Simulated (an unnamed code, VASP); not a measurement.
One calculation of VH2, two programs

Contents of INCAR:

```
SYSTEM = VH2
ALGO = Normal ; EDIFF = 1E-7
ENCUT = 520 ; GGA = PE
ISIF = 2 ; ISMEAR = -1
ISPIN = 2 ; LASPH = .True.
LCHARG = .False. ; LMAXMIX = 4
LORBIT = 11 ; LREAL = .False.
LWAVE = .False. ; MAGMOM = 2 0 0
NBANDS = 18 ; NELM = 100
PREC = Accurate ; SIGMA = 0.05
```

KPOINTS

```
k-points
0
Gamma
  11 11 11
  0 0 0
```

File POSCAR:

```
VH2
1.0
    0.0000000000      2.1636019069      2.1636019069
    2.1636019069      0.0000000000      2.1636019069
    2.1636019069      2.1636019069      0.0000000000
V H
1 2
Direct
    0.0000000000      0.0000000000      0.0000000000
    0.7500000000      0.7500000000      0.7500000000
    0.2500000000      0.2500000000      0.2500000000
```

File input.yaml:

```yaml
crystal:
  lattice:
    - [0.0, 2.1636019069, 2.1636019069]
    - [2.1636019069, 0.0, 2.1636019069]
    - [2.1636019069, 2.1636019069, 0.0]
  atoms:
    - { symbol: V, position: [0.0, 0.0, 0.0], spin: 2.0 }
    - { symbol: H, position: [0.75, 0.75, 0.75] }
    - { symbol: H, position: [0.25, 0.25, 0.25] }
hamiltonian:
  xc: pbe
  pseudopotentials: { kind: paw }
magnetization:
  spin_polarized: true
kpoints:
  mp_grid: { grid: [11, 11, 11] }
scf:
  occupations: { method: fermi_dirac, width: 0.05 }
output:
  forces: true
  stress: true
  eigenvalues: true
  write_density: true
  write_potential: true
  elf: true
  volumetric_format: npy
```

Change from the starting cell: volume scaled by 1.04.

Alike in both runs: task single point; functional PBE; k mesh 11 × 11 × 11; occupations fermi-dirac, width 0.05 eV; collinear spin, ferromagnetic start.

```csv
,VASP,unnamed code
version,VASP 6.6.1,unnamed code
potentials or method,"VASP PAW PBE potentials, release 64 (V_sv, H)",unnamed-code PAW
plane-wave cutoff (eV),520,420
valence electrons in the cell,15,15
```

|  | VASP | unnamed code | unnamed code less VASP |
| --- | --- | --- | --- |
| gap on the k mesh at the Fermi level (eV) | none | none | - |
| pressure (GPa) | -12.2 | -12.2 | -0.04 |
| net moment per atom (μB) | 0.00 | 0.00 | 0.000 |

A gap of «none» marks a metal or a gap that the smearing closes. With one functional, cell and mesh, what is left measures potentials, basis and numerics.

Caveats: the starting moments weren't kept (unnamed code).

Time and hardware:

|  | VASP | unnamed code |
| --- | --- | --- |
| wall time | not given | 1.8 s |
| run on | 1 core | 2 threads |
| processor | Intel Xeon Platinum 8559C (Emerald Rapids) | Arm Neoverse V2 |
| launch command | `mpirun -np 1 vasp_std > vasp.out` | `dft run input.yaml --threads 2 --pin off --max-ram 5120MiB --backend cpu --events-out ev --progress --plain --runs-dir out` |

Each time is that of a single run on a host shared with other jobs, which can slow it. A time includes anything else that the run computed. The unnamed code was a development build.
